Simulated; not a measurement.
Runs of the program on YHg. Symmetry: Pm-3m, No. 221, cubic system. The conventional cell has a = 3.680 Å, b = 3.680 Å, c = 3.680 Å, α = 90.00°, β = 90.00°, γ = 90.00°. Hg (site symmetry m-3m) has 8 Y at 3.19 Å as nearest neighbours. Y (site symmetry m-3m) is surrounded by 8 Hg at 3.19 Å.

```tsv
level	cutoff (eV)	gap on the mesh (eV)	pressure (GPa)	relaxed volume (Å³/atom)
LDA	420	none	0.0	23.81
PBEsol	420	none	0.0	(a)
r2SCAN	500	none	0.0	25.41
BLYP	420	none	0.0	27.08
```

Alike in all rows: task relaxation of cell and atoms; potentials or basis built-in PAW; no spin polarisation; cell relaxed; k mesh 7 × 7 × 7; smearing fermi-dirac 0.05 eV.

Question: Estimate the missing entries.

Answer: (a) 24.62.

Caveats: the plane-wave basis is chosen anew once the cell has moved, so the energies of steps on either side of that aren't comparable; the PAW data sets come from PBE, with cores solved anew for the run's functional, which leaves a small shift of forces and pressure; the potentials were made for another functional, which shifts forces and pressure (some runs).

A k mesh can miss the band edges, and the runs leave out spin-orbit coupling on Hg, Y.

A gap of «none» marks a metal or a gap under the smearing width.

Not every run made on this cell is shown here.

Wall times with 2 atoms in the input: PBEsol cell relaxation, 3.3 s; LDA cell relaxation, 4.3 s; BLYP cell relaxation, 4.7 s; r2SCAN cell relaxation, 8.4 s. They ran on 2 threads of Arm Neoverse V1. The times give a sense of scale, and aren't a controlled comparison. The hosts were shared, and the program was a development build.
